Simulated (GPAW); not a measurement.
Runs of GPAW 26.7.0 on ZnGeAs2. It takes space group I-42d (No. 122, tetragonal). Conventional cell: a = 5.670 Å, b = 5.670 Å, c = 11.150 Å, α = 90.00°, β = 90.00°, γ = 90.00°. As (site symmetry 2) is surrounded by 2 Ge at 2.40 Å and 2 Zn at 2.49 Å. Ge (site symmetry -4) is surrounded by 4 As at 2.40 Å. Around Zn (site symmetry -4) lie 4 As at 2.49 Å. 

```tsv
task	level	potentials or basis	smearing	maxiter	convergence	response ecut	response k mesh	response bands	gap on the mesh (eV)	pressure (GPa)	largest force (eV/Å)
single point	LDA	the program's PAW data sets (release 1.2.1) made for this functional, pw	fermi-dirac 0.05 eV	120	default	-	-	-	0.16	-1.6	(a)
single point	PBEsol	PAW data sets generated in the run's folder for this functional, pw	fermi-dirac 0.05 eV	120	default	-	-	-	0.30	0.6	0.91
dielectric tensor	LDA	the program's PAW data sets (release 1.2.1) made for this functional, pw	fermi-dirac 0.001 eV	150	-	80 eV	7 × 7 × 7	90	0.16	-	-
dielectric tensor	PBEsol	PAW data sets generated in the run's folder for this functional, pw	fermi-dirac 0.001 eV	150	-	80 eV	7 × 7 × 7	90	0.30	-	-
```

Alike in all rows: no spin polarisation; cell as given; k mesh 5 × 5 × 5; cutoff (eV) 450.

Question: Fill in the values left out.

Answer: (a) 0.94.

Caveats: an odd mesh through Γ misses points on the zone boundary, where band edges often lie; the cutoff is short for stress and forces, so pressures can be off by a GPa or more (some runs); the dielectric constant isn't converged in the k mesh (some runs); the long-wavelength limit can be off by several per cent where d states take part (some runs); the gap is small at this level, which inflates the dielectric constant (some runs).

A k mesh can miss the band edges, and the runs leave out spin-orbit coupling on As, Ge.

Not every run made on this cell is shown here.

Time and hardware: 4 timed runs behind this (inputs of 8 atoms) took 46 s to 40 min of wall time each, on one thread of AMD EPYC 9R45 (Zen 5) or Arm Neoverse V1. Of these: PBEsol single point, 46 s; LDA single point, 2.1 min. Each time covers all that its run computed. The hosts were shared with other jobs.
